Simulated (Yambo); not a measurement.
# SnS in Yambo: convergence with bands in self energy

SnS:

```
CELL_PARAMETERS angstrom
0.00000 2.90000 2.90000
2.90000 0.00000 2.90000
2.90000 2.90000 0.00000
ATOMIC_POSITIONS crystal
Sn 0.50000 0.50000 0.50000
S 0.00000 0.00000 0.00000
```

Measurements of this composition are mostly on another form, of space group No. 62.

| Property | Result |
| --- | --- |
| Program | Yambo 5.3.0 |
| Task | G0W0 quasiparticle levels |
| Functional | PBEsol |
| Potentials or basis | PseudoDojo 0.4.1 SR PBEsol standard |
| Cutoff | 980 eV |
| Density cutoff | 3918 eV |
| k mesh | 6 × 6 × 6 |
| Occupations | fixed |
| Spin | no spin polarisation |
| k mesh of the self-consistent run | 8 × 8 × 8 |
| Random integration of the Coulomb term | yes |
| Direction of the field or of q to 0 | x + y + z |
| Broadening | 0.1 eV |
| States corrected | Γ and the k points of the band edges |
| Frequency dependence of W | plasmon pole |
| Terminator of the band sum in the self-energy | none |
| Quasiparticle equation | linearised (Newton) |
| Imaginary frequency of the plasmon-pole fit | 27.2114 eV |
| Bands in the response | 160 |
| Bands in the self-energy | 30 |
| Cutoff of the response matrix | 6 Ry |
| Cutoff of exchange and Vxc | 72 Ry |
| Bands corrected (first, last) | [9, 11] |

These are the settings of the first run; the series varies bands in self energy, with any setting tied to it.

The values tried are 30, 50, 90, 160, loosest first. From which on does the quasiparticle gap at the points computed stay within 0.05 eV of the tightest run that finished?

From 90 on.

| bands in self energy | quasiparticle gap at the points computed (eV) |
| --- | --- |
| 30 | 0.929 |
| 50 | 0.828 |
| 90 | 0.768 |
| 160 | 0.739 |

The tightest run that finished is the yardstick and may itself not be fully converged.

Caveat, for the tightest run too: the potentials hold a filled d shell without the s and p states of that shell, which can shift GW gaps by tenths of an eV, either way; this version prints the column dSc/dw multiplied by 27.2; the quasiparticle gap listed is the Kohn-Sham gap on the denser mesh of the self-consistent run plus the correction found on the GW mesh, so it differs from the gap in the log; spin-orbit coupling is left out, which moves the levels of the heavy elements.

Timing: 4 timed runs behind this (inputs of 2 atoms) took 25 s to 1.8 min of wall time each, on one thread of Intel Xeon 6975P-C (Granite Rapids). The hosts were shared with other jobs. The ground-state runs before Yambo's aren't counted.
